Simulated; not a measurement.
# Ge (I4_1/amd) under several functionals

Plane-wave DFT with scalar-relativistic PAW potentials. The same structure was relaxed (cell and atoms, symmetry kept) in separate runs at each level. This form isn't the element's structure at ambient conditions. No spin polarisation.

How do the levels LDA, PBE, PBE+D3(BJ), PBEsol, r2SCAN compare?

| level | cutoff (eV) | k mesh | V (Å³/atom) | a (Å) | c (Å) | B0 (GPa) |
| --- | --- | --- | --- | --- | --- | --- |
| LDA | 420 | 16×16×16 | 17.914 | 5.086 | 2.770 | – |
| PBEsol | 420 | 16×16×16 | 18.349 | 5.126 | 2.793 | 80 |
| PBE+D3(BJ) | 420 | 16×16×16 | 18.512 | 5.141 | 2.802 | – |
| r2SCAN | 500 | 16×16×16 | 18.664 | 5.147 | 2.818 | 78 |
| PBE | 420 | 16×16×16 | 19.291 | 5.207 | 2.846 | 68 |

The usual order of volumes, LDA < PBEsol < PBE, holds here (17.914, 18.349, 19.291 Å³/atom). As a rule LDA overbinds; PBEsol, built on the gradient expansion of slowly varying densities, lies between LDA and PBE; PBE's stronger gradient term for exchange weakens bonds. Adding D3 to PBE changes the volume by -4.0 %; the term is attractive, so it pulls cells in. In metals the pairwise form ignores screening by the conduction electrons and often pulls in too far. r2SCAN lies 3.2 % under PBE in volume. B0 goes from 80.3 to 68.1 GPa as the volume grows by 5.1 %; on one curve with B' = 4.7 the volume alone, B ∝ V^(−B'), would give 63.6 GPa, and the rest of the difference is the functional's own stiffness.

Timing: 26 of the runs behind this (inputs of 2 atoms) took 8.4 s to 2.1 min of wall time each (median 33 s), on one thread of various AMD EPYC, Arm Neoverse and Intel Xeon processors. For example: PBE fixed-volume relaxation (7 runs), 8.4 to 13 s each; LDA cell relaxation, 49 s; PBE+D3(BJ) cell relaxation, 63 s; r2SCAN cell relaxation, 2.1 min. This isn't a like-for-like benchmark. The hosts were shared, so the times are rough. The program was a development build.
